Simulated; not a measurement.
NaNbN2: axial (c/a) deformation path

The calculation used DFT LDA, scalar-relativistic, plane waves, PAW. Cutoff 420 eV, Γ-centred 12×12×12 k-points, Gaussian smearing of 0.05 eV. No spin polarisation. Energies are free energies at this smearing, counted from the undisturbed cell; pressure is positive in compression.

The starting cell (as given, not relaxed at this level; it stands at -10.9 GPa, and it needn't be the usual structure):

```yaml
crystal:
  lattice:
    - [1.57207, 0.90763, 5.64426]
    - [-1.57207, 0.90763, 5.64426]
    - [0.00000, -1.81527, 5.64426]
  atoms:
    - { symbol: Na, position: [0.50000, 0.50000, 0.50000] }
    - { symbol: Nb, position: [0.00000, 0.00000, 0.00000] }
    - { symbol: N, position: [0.73215, 0.73215, 0.73215] }
    - { symbol: N, position: [0.26785, 0.26785, 0.26785] }
```

At fixed volume and fractional coordinates, lengths along (0.000, 0.000, 1.000) are scaled against those across it; ρ is that ratio over its starting value. At -11 GPa the given cell is far from its own equilibrium, so these figures belong to a strongly strained crystal.

```csv
ρ,ΔE (meV/atom),pressure (GPa),gap on the mesh (eV)
0.850,164.5,-16.1,0.82
0.920,51.1,-13.7,1.10
0.960,15.2,-12.3,1.03
1.000,0.0,-10.9,0.92
1.100,47.5,-7.2,0.50
1.200,203.4,?,0.00
```

Where the gap reads zero the k-mesh, chosen for the insulator, is on the coarse side.

Give the withheld values.

pressure (GPa) at ρ = 1.200: -3.5.

Time and hardware: 6 of the runs behind this (LDA single point; inputs of 4 atoms) took 8.7 to 11 s of wall time each (median 9.8 s), on one thread (processor not recorded). Launch command: `dft run input.yaml --threads 1 --pin off --max-ram 1228MiB --backend cpu --events-out ev --progress --plain --runs-dir out`. The program was a development build.
